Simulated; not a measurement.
H2O2 on a (110) slab of InAs (F-43m (No. 216)), 3 planes, outer planes InAs (top) and InAs (bottom), its top face bare, its bottom face closed with H, 1 a cell of 52.8 Å², relaxed and still whole (its atoms last):

```yaml
crystal:
  lattice:
    - [8.64386, 0.00000, 0.00000]
    - [0.00000, 6.11213, 0.00000]
    - [0.00000, 0.00000, 24.66100]
  atoms:
    - { symbol: In, position: [0.25000, 0.50000, 0.38234] }
    - { symbol: In, position: [0.75000, 0.50000, 0.38234] }
    - { symbol: As, position: [0.50000, 0.25000, 0.38234] }
    - { symbol: As, position: [0.00000, 0.25000, 0.38234] }
    - { symbol: In, position: [0.49783, 0.99369, 0.47134] }
    - { symbol: In, position: [0.99774, 0.98665, 0.46900] }
    - { symbol: As, position: [0.74665, 0.73806, 0.47038] }
    - { symbol: As, position: [0.24845, 0.73397, 0.47254] }
    - { symbol: In, position: [0.74861, 0.42717, 0.54315] }
    - { symbol: In, position: [0.25276, 0.40350, 0.54049] }
    - { symbol: As, position: [0.99722, 0.18816, 0.56555] }
    - { symbol: As, position: [0.50299, 0.19077, 0.56837] }
    - { symbol: H, position: [0.24824, 0.67381, 0.32607] }
    - { symbol: H, position: [0.75083, 0.66366, 0.32417] }
    - { symbol: H, position: [0.49850, 0.10384, 0.33254] }
    - { symbol: H, position: [0.99887, 0.10609, 0.33213] }
    - { symbol: O, position: [0.92371, 0.61501, 0.65458] }
    - { symbol: O, position: [0.81920, 0.70202, 0.61349] }
    - { symbol: H, position: [0.96625, 0.48564, 0.63542] }
    - { symbol: H, position: [0.87882, 0.82924, 0.59924] }
```

Method: DFT PBE+D3(BJ), scalar-relativistic, plane waves, PAW. Plane waves to 420 eV, a k mesh through Γ of 2×3×1 on the computed 20-atom cell and Gaussian smearing (0.10 eV); no spin polarisation. The cell repeats along c with a dipole correction in the vacuum.

It binds with 0.70 eV a molecule against the clean slab and the free molecule (no zero-point or thermal terms); its shortest contact is O–In 2.49 Å. Take first-order desorption with no barrier to adsorption, no reaction on the face and an assumed prefactor of 10^13 s⁻¹.

Q: How long does a molecule stay at 300 K?

A: τ = ν⁻¹·exp(E/k_BT) with k_BT = 0.0259 eV: E/k_BT = 27.1, so τ ≈ 6×10^-2 s. At about one hit a site a second (10⁻⁶ mbar) the coverage is near τ × 1 s⁻¹, so a layer needs roughly 2×10^-5 mbar.

Q: Where does its peak lie in a desorption experiment heated at 2 K/s?

A: The peak obeys E/(k_B·T_p²) = (ν/β)·exp(−E/k_BT_p). Solving gives T_p ≈ 259 K (E/k_BT_p = 31.4). An error of 0.1 eV in E moves it by about 37 K, and larger molecules have larger prefactors, which lowers it.

Q: Is this physisorption or chemisorption?

A: The tightest contact, O–In 2.49 Å, is 1.20 times the sum of covalent radii, and deformation and lateral interaction add up to +0.08 eV; about 0.02 e cross the plane between them. It lies between the two: closer or more distorted than a van der Waals contact, longer than a covalent bond.

The molecule may also break up before it leaves, which wasn't tried.

Wall-clock times, where recorded: PBE+D3(BJ) cell relaxation (2 atoms), 4.5 s on 8 threads; PBE+D3(BJ) single point (3 runs, 4 to 20 atoms), 1.6 to 12 s each on 4 threads; PBE+D3(BJ) relaxation (4 runs, 4 to 20 atoms), 12 s to 7.1 min each on 4 threads. They ran on various AMD EPYC and Intel Xeon processors. Launch command of the longest: `dft run input.yaml --threads 4 --pin off --max-ram 10240MiB --backend cpu --events-out ev --progress --plain --runs-dir out`. The times give a sense of scale, and aren't a controlled comparison. The hosts were shared with other jobs. The program was a development build.
